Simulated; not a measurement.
# BaAs2Pd2: relaxation and properties

Aim: for BaAs2Pd2, relax cell and atoms, compute bands, density of states and charges and compare with the cell as listed.

Program: an electronic-structure code. Level of theory: DFT PBE, scalar-relativistic, plane waves, PAW. These are calculated values, not measurements.

**The experiment to reproduce.**

From “Superconducting and Normal State Properties of APd2As2 (A = Ca, Sr, Ba) Single Crystals”, 2013, arxiv:1304.7148, for a powder of BaAs2Pd2: lattice constant a 4.3438 ± 0.0002 Å; lattice constant c 5.7536 ± 0.0002 Å.

The runs below are set against these values where they give the same quantity.

## 1. The system as given

It takes space group P4/mmm (No. 123, tetragonal). Conventional cell: a = 4.376 Å, b = 4.376 Å, c = 5.785 Å, α = 90.00°, β = 90.00°, γ = 90.00°. Around Ba (site symmetry 4/mmm) lie 8 As at 3.48 Å and 8 Pd at 3.63 Å. Around As (site symmetry 4mm) lie 4 Pd at 2.55 Å and 1 As at 2.60 Å and 4 Ba at 3.48 Å. Pd (site symmetry mmm) is surrounded by 4 As at 2.55 Å.

As a file:

```
Ba As Pd
1.0
     4.37614    0.00000    0.00000
     0.00000    4.37614    0.00000
     0.00000    0.00000    5.78548
Ba As Pd
1 2 2
Direct
  0.00000 0.00000 0.00000
  0.50000 0.50000 0.72471
  0.50000 0.50000 0.27529
  0.50000 0.00000 0.50000
  0.00000 0.50000 0.50000
```

The structure comes from the Materials Project (structure only).

## 2. Probe: one point at the start

input.yaml

```yaml
crystal:
  lattice:
    - [4.37614244, 0.0, 0.0]
    - [0.0, 4.37614244, 0.0]
    - [0.0, 0.0, 5.78547594]
  atoms:
    - { symbol: Ba, position: [0.0, 0.0, 0.0] }
    - { symbol: As, position: [0.5, 0.5, 0.72470684] }
    - { symbol: As, position: [0.5, 0.5, 0.27529316] }
    - { symbol: Pd, position: [0.5, 0.0, 0.5] }
    - { symbol: Pd, position: [0.0, 0.5, 0.5] }
basis:
  ecutwfc: 420
kpoints:
  mp_grid: { grid: [4, 4, 4] }
hamiltonian:
  xc: pbe
scf:
  occupations: { method: gaussian, width: 0.1 }
output:
  forces: true
  stress: true
  eigenvalues: true
```

On the command line:

```bash
$ dft run input.yaml --threads 2 --pin off --max-ram 5120MiB --backend cpu --events-out ev --progress --plain --runs-dir out
```

The program printed, cut to the lines that bear on the results:

```text
[...]
SCF converged after 9 iterations
Free energy (F): -29611.145485 eV
[...]
E sigma→0 (E₀):  -29611.134387 eV
Entropy (-TS):   -0.022196 eV (-4.439 meV/atom)
Fermi energy:    12.800618 eV
[...]
--- Forces (eV/Å), atoms counted from 1 ---
  atom   1  Ba     0.00000000     0.00000000     0.00000000
  atom   2  As     0.00000000     0.00000000     0.56289491
  atom   3  As     0.00000000     0.00000000    -0.56289491
  atom   4  Pd     0.00000000     0.00000000     0.00000000
  atom   5  Pd     0.00000000    -0.00000000     0.00000000
[...]
--- Stress (GPa, compression-positive) ---
        2.906623       0.000000       0.000000
        0.000000       2.906623       0.000000
        0.000000       0.000000       2.239374
  P = ⅓ Tr σ = 2.6842 GPa (26.842 kbar)
--- Band table (eV; the first three rows and the last of 18) ---
[...]
```

Run time: 3.2 s. Hardware: 2 threads of Arm Neoverse V1, shared host; peak memory 0.43 GiB.

From the probe: pressure 2.7 GPa, largest force 0.56 eV/Å, gap on this mesh none (metal). The gap decides the next run's mesh: 8×8×6 points.

## 3. Full relaxation

Edit input.yaml of step 2 so:

```diff
@@ -14,3 +14,3 @@
 kpoints:
-  mp_grid: { grid: [4, 4, 4] }
+  mp_grid: { grid: [8, 8, 6] }
 hamiltonian:
@@ -23 +23,10 @@
   eigenvalues: true
+  write_density: true
+  write_potential: true
+  elf: true
+  volumetric_format: npy
+relax:
+  adjacent_minimum: "off"
+  f_tol: 0.005
+  max_steps: 80
+  cell: { stress_tol: 0.05 }
```

On the command line:

```bash
$ dft run input.yaml --threads 2 --pin off --max-ram 5120MiB --backend cpu --events-out ev --progress --plain --runs-dir out
```

The program printed:

```text
Warning: RAYON_NUM_THREADS=2 ignored (pool sized by the plan → 2); use --threads N
Engine: dft, aarch64-unknown-linux-gnu
Pseudopotentials: kind: paw
Pseudopotential: Ba, paw, valence charge 10, recommended cutoff 420 eV (normal), Ba.paw
Pseudopotential: As, paw, valence charge 15, recommended cutoff 420 eV (normal), As.paw
Pseudopotential: Pd, paw, valence charge 18, recommended cutoff 420 eV (normal), Pd.paw
Functional definition: PBE
  parameter kappa = 0.804
  parameter beta = 0.06672455060314922
  exchange = pbe_x(kappa = kappa, mu = beta*pi^2/3)
  correlation = pbe_c(beta = beta)
Crystal: 5 atoms, lattice volume = 110.795 Å³
Basis set: ecut = 420 eV, 2147 PW (Γ), exchange–correlation on 60×60×80 points (8 copies of the dense FFT grid, shifted against one another)
Bands: 46, of which v1, the nominal top of the filled ones, is band 38 counted from 1 (37 counted from 0)
Symmetry: 16 space group operations
Space group: P4/mmm (ITA 123), of the structure as read, at distance tolerance 4.8e-5 Å
k-points: 60 of 384
Non-local potential: Ba, projectors of the file, l = 0: 3, l = 1: 2, l = 2: 2, l = 3: 2
Non-local potential: As, projectors of the file, l = 0: 2, l = 1: 2, l = 2: 3, l = 3: 1
Non-local potential: Pd, projectors of the file, l = 0: 2, l = 1: 2, l = 2: 2, l = 3: 1
PAW form: soft (Blöchl's): semilocal exchange-correlation on the pseudo side does not see the compensation charge
PAW one-centre angular grid: Ba, 194 points (default); XC on 64 Gauss nodes
PAW one-centre angular grid: As, 590 points (default); XC on 64 Gauss nodes
PAW one-centre angular grid: Pd, 590 points (default); XC on 64 Gauss nodes
Initial density: superposition of atomic densities (neutral atoms: chi_scale 0, normalization atom), corrected by the library's trained network
Initial wavefunctions: pseudopotential atomic-orbital guess
Functional: x = pbe(κ = 0.804, μ = 0.2195149727645171), c = pbe(β = 0.06672455060314922)
SCF iter   1: F=—  HF=-29611.324210 eV  |F-HF|=—  |Δ(HF+E_count)|=         —  Δρ=6.59e-3  dr2=7.17e-2  ethr=1.77e-3  ⟨swp⟩=8.0  Hψ=11482  notcnv=0  defer=13
preconditioner: auto → Resta (q_TF=auto, 2.562 Å⁻¹)  ε∞=7.1  [insulator: Δε(μ)=0.106 eV  Ē_g=8.823 eV  σ=0.100 eV  W_gap=0.51  n_scr=28 (ndim 8)  ℏωp=21.7 eV  f_vac=0.004  D(μ)=1.46/eV (n_scr^D=6)  ε∞_Penn≈7.1]
SCF iter   2: F=—  HF=-29611.316424 eV  |F-HF|=—  |Δ(HF+E_count)|=   7.79e-3  Δρ=2.95e-3  dr2=1.12e-2  ethr=9.44e-5  ⟨swp⟩=1.5  Hψ=3335  notcnv=0  defer=29
preconditioner: auto → Kerker (q_TF=auto, 2.562 Å⁻¹)  [metal: Δε(μ)=0.095 eV  Ē_g=8.794 eV  σ=0.100 eV  W_gap=0.46  n_scr=28 (ndim 8)  ℏωp=21.7 eV  f_vac=0.004  D(μ)=1.50/eV (n_scr^D=6)]
SCF iter   3: F=—  HF=-29611.313950 eV  |F-HF|=—  |Δ(HF+E_count)|=   2.47e-3  Δρ=7.35e-4  dr2=1.75e-3  ethr=1.47e-5  ⟨swp⟩=2.0  Hψ=4739  notcnv=0  defer=29
SCF iter   4: F=—  HF=-29611.313606 eV  |F-HF|=—  |Δ(HF+E_count)|=   3.44e-4  Δρ=2.77e-4  dr2=2.51e-4  ethr=2.30e-6  ⟨swp⟩=2.2  Hψ=3542  notcnv=0  defer=29
SCF iter   5: F=—  HF=-29611.313551 eV  |F-HF|=—  |Δ(HF+E_count)|=   5.47e-5  Δρ=1.03e-4  dr2=2.35e-5  ethr=3.31e-7  ⟨swp⟩=2.0  Hψ=4642  notcnv=0  defer=29
SCF iter   6: F=—  HF=-29611.313573 eV  |F-HF|=—  |Δ(HF+E_count)|=   2.22e-5  Δρ=5.57e-5  dr2=4.74e-6  ethr=3.09e-8  ⟨swp⟩=2.0  Hψ=4673  notcnv=0  defer=29
SCF iter   7: F=—  HF=-29611.313573 eV  |F-HF|=—  |Δ(HF+E_count)|=   1.07e-8  Δρ=1.62e-5  dr2=5.08e-7  ethr=6.24e-9  ⟨swp⟩=2.8  Hψ=4830  notcnv=0  defer=29
SCF iter   8: F=-29611.313573 eV  HF=-29611.313573 eV  |F-HF|=4.75e-9  |Δ(HF+E_count)|=   4.72e-8  Δρ=5.28e-6  dr2=4.58e-8  ethr=1.32e-10  ⟨swp⟩=14.9  Hψ=22155  notcnv=0
SCF 1 converged in 8 iterations: F = -29611.313573 eV  dr2 = 4.58e-8
relax step   1: F+E_penalty+E_count = -29611.31357334 eV  Δ(F+E_penalty+E_count) = +0.000e0 eV  max|allowed force component| = 5.951e-1 eV/Å  Δτ_max = 0.0000 Å  P = +2.584 GPa  Ω = 110.795 Å³  (8 SCF iters, dr2 threshold 1.00e-7 eV, accepted)
Crystal: 5 atoms, lattice volume = 113.752 Å³
Basis set: ecut = 420 eV, 2251 PW (Γ), exchange–correlation on 60×60×80 points (8 copies of the dense FFT grid, shifted against one another)
Initial density: handed on by an earlier stage of this run
Initial wavefunctions: those handed on with the density
iter 1 solved again at ethr=1.01e-4 eV; its pass at ethr=3.10e-3 eV (dr2=7.70e-2 eV) is discarded
SCF iter   1: F=—  HF=-29611.360795 eV  |F-HF|=—  |Δ(HF+E_count)|=         —  Δρ=5.27e-3  dr2=7.71e-2  ethr=1.01e-4  ⟨swp⟩=2.0  Hψ=15109  notcnv=0
preconditioner: auto → Kerker (q_TF=auto, 2.551 Å⁻¹)  [metal: Δε(μ)=0.096 eV  Ē_g=8.663 eV  σ=0.100 eV  W_gap=0.46  n_scr=28 (ndim 8)  ℏωp=21.5 eV  f_vac=0.004  D(μ)=1.59/eV (n_scr^D=6)]
SCF iter   2: F=—  HF=-29611.351862 eV  |F-HF|=—  |Δ(HF+E_count)|=   8.93e-3  Δρ=2.41e-3  dr2=2.30e-2  ethr=1.01e-4  ⟨swp⟩=1.1  Hψ=2769  notcnv=0
SCF iter   3: F=—  HF=-29611.348114 eV  |F-HF|=—  |Δ(HF+E_count)|=   3.75e-3  Δρ=6.39e-4  dr2=2.47e-3  ethr=3.03e-5  ⟨swp⟩=2.0  Hψ=3487  notcnv=0
SCF iter   4: F=—  HF=-29611.347602 eV  |F-HF|=—  |Δ(HF+E_count)|=   5.12e-4  Δρ=2.29e-4  dr2=1.92e-4  ethr=3.25e-6  ⟨swp⟩=2.0  Hψ=4578  notcnv=0
SCF iter   5: F=—  HF=-29611.347549 eV  |F-HF|=—  |Δ(HF+E_count)|=   5.27e-5  Δρ=1.11e-4  dr2=3.82e-5  ethr=2.52e-7  ⟨swp⟩=2.0  Hψ=4692  notcnv=0
SCF iter   6: F=—  HF=-29611.347530 eV  |F-HF|=—  |Δ(HF+E_count)|=   1.94e-5  Δρ=5.29e-5  dr2=5.46e-6  ethr=5.02e-8  ⟨swp⟩=2.0  Hψ=4684  notcnv=0
SCF iter   7: F=—  HF=-29611.347530 eV  |F-HF|=—  |Δ(HF+E_count)|=   1.37e-7  Δρ=1.66e-5  dr2=5.75e-7  ethr=7.18e-9  ⟨swp⟩=2.0  Hψ=4551  notcnv=0
SCF iter   8: F=-29611.347530 eV  HF=-29611.347530 eV  |F-HF|=4.62e-8  |Δ(HF+E_count)|=   1.06e-7  Δρ=5.66e-6  dr2=8.28e-8  ethr=6.58e-10  ⟨swp⟩=10.9  Hψ=21780  notcnv=0
SCF 2 converged in 8 iterations: F = -29611.347530 eV  dr2 = 8.28e-8
relax step   2: F+E_penalty+E_count = -29611.34753032 eV  Δ(F+E_penalty+E_count) = -3.396e-2 eV  max|allowed force component| = 5.703e-2 eV/Å  Δτ_max = 0.0236 Å  P = -0.323 GPa  Ω = 113.752 Å³  energy of the carried Pulay correction = -5.781e-4 eV  (8 SCF iters, dr2 threshold 5.00e-7 eV, accepted)
Crystal: 5 atoms, lattice volume = 112.880 Å³
Basis set: ecut = 420 eV, 2219 PW (Γ), exchange–correlation on 60×60×80 points (8 copies of the dense FFT grid, shifted against one another)
iter 1 solved again at ethr=9.90e-6 eV; its pass at ethr=3.10e-3 eV (dr2=7.52e-3 eV) is discarded
SCF iter   1: F=—  HF=-29611.351097 eV  |F-HF|=—  |Δ(HF+E_count)|=         —  Δρ=1.74e-3  dr2=8.20e-3  ethr=9.90e-6  ⟨swp⟩=2.6  Hψ=12223  notcnv=0
preconditioner: auto → Kerker (q_TF=auto, 2.554 Å⁻¹)  [metal: Δε(μ)=0.007 eV  Ē_g=8.602 eV  σ=0.100 eV  W_gap=0.04  n_scr=28 (ndim 8)  ℏωp=21.5 eV  f_vac=0.004  D(μ)=2.29/eV (n_scr^D=14)]
SCF iter   2: F=—  HF=-29611.350199 eV  |F-HF|=—  |Δ(HF+E_count)|=   8.98e-4  Δρ=8.64e-4  dr2=2.83e-3  ethr=9.90e-6  ⟨swp⟩=1.1  Hψ=2764  notcnv=0
SCF iter   3: F=—  HF=-29611.349694 eV  |F-HF|=—  |Δ(HF+E_count)|=   5.05e-4  Δρ=2.30e-4  dr2=3.57e-4  ethr=3.72e-6  ⟨swp⟩=1.5  Hψ=2907  notcnv=0
SCF iter   4: F=—  HF=-29611.349621 eV  |F-HF|=—  |Δ(HF+E_count)|=   7.33e-5  Δρ=9.50e-5  dr2=1.97e-5  ethr=4.70e-7  ⟨swp⟩=2.0  Hψ=4596  notcnv=0
SCF iter   5: F=—  HF=-29611.349616 eV  |F-HF|=—  |Δ(HF+E_count)|=   4.46e-6  Δρ=2.90e-5  dr2=2.10e-6  ethr=2.59e-8  ⟨swp⟩=2.0  Hψ=4767  notcnv=0
SCF iter   6: F=—  HF=-29611.349615 eV  |F-HF|=—  |Δ(HF+E_count)|=   1.05e-6  Δρ=1.73e-5  dr2=5.60e-7  ethr=4.05e-10  ⟨swp⟩=11.8  Hψ=25794  notcnv=0
SCF iter   7: F=-29611.349615 eV  HF=-29611.349615 eV  |F-HF|=1.01e-8  |Δ(HF+E_count)|=   5.39e-8  Δρ=5.63e-6  dr2=6.85e-8  ethr=4.05e-10  ⟨swp⟩=9.2  Hψ=19410  notcnv=0
SCF 3 converged in 7 iterations: F = -29611.349615 eV  dr2 = 6.85e-8
relax step   3: F+E_penalty+E_count = -29611.34961498 eV  Δ(F+E_penalty+E_count) = -2.085e-3 eV  max|allowed force component| = 2.810e-2 eV/Å  Δτ_max = 0.0115 Å  P = -0.032 GPa  Ω = 112.880 Å³  energy of the carried Pulay correction = -4.091e-4 eV  (7 SCF iters, dr2 threshold 3.08e-7 eV, accepted)
[... 12 lines left out ...]
relax step   4: F+E_penalty+E_count = -29611.35001844 eV  Δ(F+E_penalty+E_count) = -4.035e-4 eV  max|allowed force component| = 3.986e-3 eV/Å  Δτ_max = 0.0073 Å  P = -0.027 GPa  Ω = 112.589 Å³  energy of the carried Pulay correction = -3.526e-4 eV  (7 SCF iters, dr2 threshold 4.94e-8 eV, accepted)
[... 11 lines left out ...]
relax step   5: F+E_penalty+E_count = -29611.35011099 eV  Δ(F+E_penalty+E_count) = -9.255e-5 eV  max|allowed force component| = 2.184e-3 eV/Å  Δτ_max = 0.0033 Å  P = -0.000 GPa  Ω = 112.421 Å³  energy of the carried Pulay correction = -3.197e-4 eV  (7 SCF iters, dr2 threshold 1.04e-8 eV, accepted)
Initial wavefunctions: pseudopotential atomic-orbital guess (no wavefunctions were taken with the density)
iter 1 solved again at ethr=2.92e-6 eV; its pass at ethr=3.10e-3 eV (dr2=2.22e-3 eV) is discarded
SCF iter   1: F=—  HF=-29611.350225 eV  |F-HF|=—  |Δ(HF+E_count)|=         —  Δρ=1.27e-4  dr2=4.77e-7  ethr=2.92e-6  ⟨swp⟩=2.7  Hψ=17223  notcnv=0
eigensolver tolerance schedule: the retry pair's looser diagonalisation over-reported the residual by 4657.31 of it (diagonalisation noise at an unbounded share of the residual, at the tolerance the schedule requests for it); recorded, not acted on — ethr = c·dr2/N_el stays at c = 1.0e-1
preconditioner: auto → Kerker (q_TF=auto, 2.556 Å⁻¹)  [metal: Δε(μ)=0.020 eV  Ē_g=8.629 eV  σ=0.100 eV  W_gap=0.11  n_scr=28 (ndim 8)  ℏωp=21.6 eV  f_vac=0.004  D(μ)=2.24/eV (n_scr^D=14)]
SCF iter   2: F=—  HF=-29611.350348 eV  |F-HF|=—  |Δ(HF+E_count)|=   1.23e-4  Δρ=6.45e-5  dr2=1.27e-7  ethr=6.27e-10  ⟨swp⟩=3.4  Hψ=5982  notcnv=0
SCF iter   3: F=—  HF=-29611.350389 eV  |F-HF|=—  |Δ(HF+E_count)|=   4.10e-5  Δρ=7.10e-6  dr2=2.62e-9  ethr=1.67e-10  ⟨swp⟩=2.2  Hψ=4395  notcnv=0
SCF iter   4: F=—  HF=-29611.350389 eV  |F-HF|=—  |Δ(HF+E_count)|=   4.83e-7  Δρ=7.43e-7  dr2=7.38e-10  ethr=3.44e-12  ⟨swp⟩=2.0  Hψ=4822  notcnv=0
SCF iter   5: F=—  HF=-29611.350389 eV  |F-HF|=—  |Δ(HF+E_count)|=  4.66e-10  Δρ=3.21e-7  dr2=2.47e-10  ethr=1.00e-12  ⟨swp⟩=2.5  Hψ=4618  notcnv=0
SCF iter   6: F=—  HF=-29611.350389 eV  |F-HF|=—  |Δ(HF+E_count)|=  7.28e-12  Δρ=1.96e-7  dr2=7.93e-11  ethr=1.00e-12  ⟨swp⟩=1.0  Hψ=2761  notcnv=0
SCF iter   7: F=-29611.350389 eV  HF=-29611.350389 eV  |F-HF|=0.00e0  |Δ(HF+E_count)|=    0.00e0  Δρ=4.89e-8  dr2=7.59e-12  ethr=1.00e-12  ⟨swp⟩=6.4  Hψ=12878  notcnv=0
SCF 6 converged in 7 iterations: F = -29611.350389 eV  dr2 = 7.59e-12
relax step   6: F+E_penalty+E_count = -29611.35038905 eV  Δ(F+E_penalty+E_count) = -2.781e-4 eV  max|allowed force component| = 2.105e-3 eV/Å  Δτ_max = 0.0000 Å  P = -0.003 GPa  Ω = 112.421 Å³  stress off target by 4.95e-3 GPa  SCF on the basis re-selected at this cell (its energy is not comparable with the rows above)  (7 SCF iters)
basis re-selected at this cell: Δ(F+E_penalty+E_count) = -2.781e-4 eV, ΔP = -0.003 GPa vs the last step (what re-selecting the basis moved, of the pressure what is left beyond the Pulay correction that the steps carried, after the strain that the cell walked since its last selection, with what the two solves' SCF thresholds leave and, on support functions, any second-order correction that the steps lacked; it is no measure of the basis error at this ecutwfc). This SCF's stress stands 4.95e-3 GPa from its target on what of the cell is left free (relax.cell.stress_tol is 5.00e-2 GPa) and its largest allowed force component is 2.11e-3 eV/Å (relax.f_tol is 5.00e-3 eV/Å): within both
SCF converged after 7 iterations
Free energy (F): -29611.350389 eV
Harris-Foulkes:  -29611.350389 eV  (|F-HF|=0.00e0)
Internal energy: -29611.339188 eV  (E = F + TS)
E sigma→0 (E₀):  -29611.344788 eV
Entropy (-TS):   -0.011201 eV (-2.240 meV/atom)
Fermi energy:    12.487236 eV
--- Per-component energies (eV) ---
  E_band       = -944.197483
  E_kinetic    = 1405.396748
  E_local      = -10033.441585  (includes V_loc(G=0)·N_el)
  E_nonlocal   = -847.830342
  E_hartree    = 4742.875654
  E_xc         = -665.237306
  E_vxc        = -719.282206  (∫ρ·V_xc dr)
  E_paw        = -16399.290869  (= ΣΔE_a)
  E_vpaw       = -234.791859  (= ΣTr[D̂ρ^β])
  E_aug_tail   = 0.000422  (compensation charges beyond the density's cutoff)
  E_ewald      = -7813.811910
  E_smearing   = -0.011201  (= −TS)
  E_closure    = -0.000000  (closes the sum)
  Σ components = -29611.350389   (vs F -29611.350389, Δ=0.00e0)
--- Forces (eV/Å), atoms counted from 1 ---
  atom   1  Ba    -0.00000000     0.00000000     0.00000000
  atom   2  As    -0.00000000     0.00000000     0.00210546
  atom   3  As     0.00000000     0.00000000    -0.00210546
  atom   4  Pd    -0.00000000    -0.00000000    -0.00000000
  atom   5  Pd     0.00000000    -0.00000000     0.00000000
  max |Σ_I F_I| component: 4.34e-19 eV/Å
--- Stress (GPa, compression-positive) ---
       -0.004949       0.000000      -0.000000
        0.000000      -0.004949      -0.000000
       -0.000000      -0.000000       0.001806
  P = ⅓ Tr σ = -0.0027 GPa (-0.027 kbar)
--- Band table (eV; the first three rows and the last of 60) ---
  k-point 0: bands = ["-71.5540", "-71.5478", "-37.4911", "-37.4911", "-37.4055", "-37.3955", "-37.0212", "-37.0212", "-23.1072", "-23.0650", "-23.0650", "-23.0460", "-23.0460", "-23.0415", "-22.9923", "-22.9887", "-22.9877", "-22.9854", "-15.1008", "-0.4394", "-0.2871", "-0.2871", "-0.1447", "3.4428", "6.4789", "8.1181", "8.1181", "8.9875", "9.1377", "10.0747", "10.1809", "10.1809", "10.5007", "10.5007", "10.6225", "10.8427", "11.6913", "13.8280", "14.9306", "14.9306", "14.9636", "16.6109", "16.7851", "16.8826", "17.2126", "17.7814"]
  k-point 1: bands = ["-71.5540", "-71.5478", "-37.4911", "-37.4911", "-37.4055", "-37.3955", "-37.0212", "-37.0212", "-23.1047", "-23.0643", "-23.0643", "-23.0468", "-23.0468", "-23.0440", "-22.9922", "-22.9888", "-22.9876", "-22.9855", "-15.1006", "-0.5737", "-0.2882", "-0.2882", "0.0768", "3.0636", "6.9865", "8.1293", "8.1293", "8.9892", "9.2100", "10.1312", "10.1689", "10.1689", "10.5417", "10.5417", "10.7204", "10.8458", "11.6913", "13.6808", "14.7217", "14.7397", "14.7397", "15.7625", "16.7459", "16.8726", "17.1230", "17.5957"]
  k-point 2: bands = ["-71.5540", "-71.5478", "-37.4911", "-37.4911", "-37.4055", "-37.3955", "-37.0212", "-37.0212", "-23.0987", "-23.0626", "-23.0626", "-23.0500", "-23.0485", "-23.0485", "-22.9920", "-22.9890", "-22.9875", "-22.9857", "-15.1000", "-0.7101", "-0.2904", "-0.2904", "0.4482", "2.3995", "7.9311", "8.1508", "8.1508", "8.9927", "9.3518", "10.1833", "10.1833", "10.2547", "10.5810", "10.5810", "10.8548", "11.0735", "11.6913", "13.3714", "13.5045", "14.4634", "14.4634", "15.3381", "16.5213", "16.5401", "16.6712", "17.3588"]
  k-point 59: bands = ["-71.5509", "-71.5509", "-37.5226", "-37.4585", "-37.4003", "-37.4003", "-37.0516", "-36.9942", "-23.0948", "-23.0640", "-23.0640", "-23.0538", "-23.0489", "-23.0489", "-22.9904", "-22.9894", "-22.9872", "-22.9860", "-15.0619", "-0.5827", "-0.5827", "-0.2656", "1.1797", "1.8561", "7.1299", "7.1299", "9.2563", "9.4714", "9.6429", "9.6429", "10.1312", "10.1780", "10.1780", "10.6801", "10.6801", "10.9043", "11.1240", "12.3054", "12.3054", "13.7295", "14.3479", "17.4839", "18.2678", "18.2678", "18.6475", "18.6640"]
--- Relaxed structure (5 steps of the walk, 5 accepted, 1 SCFs on fresh bases) ---
  F+E_penalty+E_count = -29611.35038905 eV   max|allowed force component| = 2.105e-3 eV/Å   (the final SCF, on the basis selected at the relaxed cell)
  cell:  # Å, volume = 112.4206 Å³
    - [4.410635561321874, 4.345841645991561e-34, 0.0]
    - [4.345841645991561e-34, 4.410635561321874, 0.0]
    - [0.0, 0.0, 5.778880397221446]
  atoms:
    - { symbol: Ba, position: [1.3409224859017294e-36, 1.3967942561476347e-36, 0.0] }
    - { symbol: As, position: [0.49999999999999994, 0.49999999999999994, 0.7326041502821913] }
    - { symbol: As, position: [0.49999999999999994, 0.49999999999999994, 0.2673958497178088] }
    - { symbol: Pd, position: [0.49999999999999994, 4.2118719108451775e-36, 0.5] }
    - { symbol: Pd, position: [3.6583116025626666e-35, 0.49999999999999994, 0.5] }
```

It took 65 s on 2 threads of Arm Neoverse V1, shared host; peak memory 0.56 GiB.

Step by step:

| step | E - E(step 1) (eV/cell) | largest force component (eV/Å) | pressure (GPa) | volume (Å³) |
| --- | --- | --- | --- | --- |
| 1 | 0.0000 | 0.5951 | 2.58 | 110.80 |
| 2 | -0.0340 | 0.0570 | -0.32 | 113.75 |
| 3 | -0.0360 | 0.0281 | -0.03 | 112.88 |
| 4 | -0.0364 | 0.0040 | -0.03 | 112.59 |
| 5 | -0.0365 | 0.0022 | 0.00 | 112.42 |
| 6 | -0.0368 | 0.0021 | 0.00 | 112.42 |

Step 1 is the start. Step 6 repeats the geometry before it on a plane-wave basis chosen anew for that cell, so its energy need not be comparable with the rows above.

|  | before | after | change |
| --- | --- | --- | --- |
| a (Å) | 4.376 | 4.411 | +0.8 % |
| b (Å) | 4.376 | 4.411 | +0.8 % |
| c (Å) | 5.785 | 5.779 | -0.1 % |
| volume (Å³/atom) | 22.16 | 22.48 | +1.5 % |
| shortest distance (Å) | 2.545 | 2.583 | +1.5 % |
| space group (0.01 Å) | P4/mmm | P4/mmm | same |

Forces and stress were held to the start's 16 operations: a distortion of lower symmetry was not tested.

Density in a lattice plane of the grid's cell (edges 4.41 and 5.78 Å, at 0.500 of the third edge), which holds As and Pd.

Ten even steps from '0' (0.03 e/Å³) to '9' (26.20 e/Å³):
```
000000000000000000
000000000000000000
000000000000000000
000000012421000000
000000026962000000
000000015851000000
000000001210000000
210000000000000001
432000000000000023
543100000000000134
432000000000000023
210000000000000001
000000001210000000
000000015851000000
000000026962000000
000000012421000000
000000000000000000
000000000000000000
000000000000000000
000000000000000000
```
Columns run along the first of these edges and rows up along the second, over one cell in 18 and 20 even steps from the bottom left corner. Atoms in the plane (fractional): As at (0.50, 0.73), As at (0.50, 0.27), Pd at (0.00, 0.50).

ELF in the same plane.

Ten even steps from '0' (0.03) to '9' (0.69):
```
000124566766542100
001358999999985310
113589999899998531
223699985458999632
233589952325998533
333479852225897433
653357874347875335
775335776667753357
567533555555533576
357632455555423675
567533555555533576
775335776667753357
653357874347875335
333479852225897433
233589952325998533
223699985458999632
113589999899998531
001358999999985310
000124566766542100
000012334443321000
```
Columns run along the first of these edges and rows up along the second, over one cell in 18 and 20 even steps from the bottom left corner. Atoms in the plane (fractional): As at (0.50, 0.73), As at (0.50, 0.27), Pd at (0.00, 0.50).

Both are smooth fields of the valence electrons: close to the nuclei they are not physical.

The highest ELF values outside the cores: 0.69 beside As, off the lines to its neighbours, 0.9 Å from As.

(Part 1 of 2 ends here.)
